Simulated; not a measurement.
TiPd under changes of volume

One of the cells (16.079 Å³/atom); the others are scaled copies at fixed shape and fractional positions:

```
Pd Ti
1.0
     3.18000    0.00000    0.00000
     0.00000    3.18000    0.00000
     0.00000    0.00000    3.18000
Pd Ti
1 1
Direct
  0.00000 0.00000 0.00000
  0.50000 0.50000 0.50000
```

```yaml
Program: an electronic-structure code
Functional: r2SCAN
Potentials_or_basis: all-electron LAPW, scalar-relativistic
Cutoff: 253 eV (chosen from the basis error)
Basis_error_allowed: 0.001 eV/atom
k_mesh: 8 × 8 × 8
Occupations: fermi-dirac, width 0.05 eV
Spin: no spin polarisation
```

| volume (Å³/atom) | energy over the lowest point (meV/atom) | pressure (GPa) |
| --- | --- | --- |
| 15.114 | 12.91 | 7.1 |
| 15.436 | 2.69 | 3.2 |
| 15.757 | 0.00 | -0.4 |
| 16.079 | 4.03 | -3.5 |
| 16.400 | 14.06 | -6.4 |
| 16.722 | ? | ? |
| 17.043 | 49.59 | -11.1 |

**Question.** What does the run at 16.722 Å³/atom give?

**Answer.** Energy over the lowest point 29.44 meV/atom; pressure -8.9 GPa.

Worked out: A Birch-Murnaghan fit of order 3 (a polynomial in V^(-2/3)) to the other rows has its minimum at 15.72 Å³/atom with B0 = V·E''(V) = 166 GPa and B' = 4.6. It gives 29.46 meV/atom at 16.722 Å³/atom, against the run's 29.44, and -dE/dV = -8.9 GPa, against -8.9.

Energies are extrapolated to zero smearing.

Timing: 7 timed runs behind this (r2SCAN single point; inputs of 2 atoms) needed 15 s of wall time each, on one thread of Arm Neoverse V1. Launch command: `dft run input.yaml --threads 1 --pin off --max-ram 3072MiB --backend cpu --events-out ev --progress --plain --runs-dir out`. The hosts were shared with other jobs. The program was a development build.
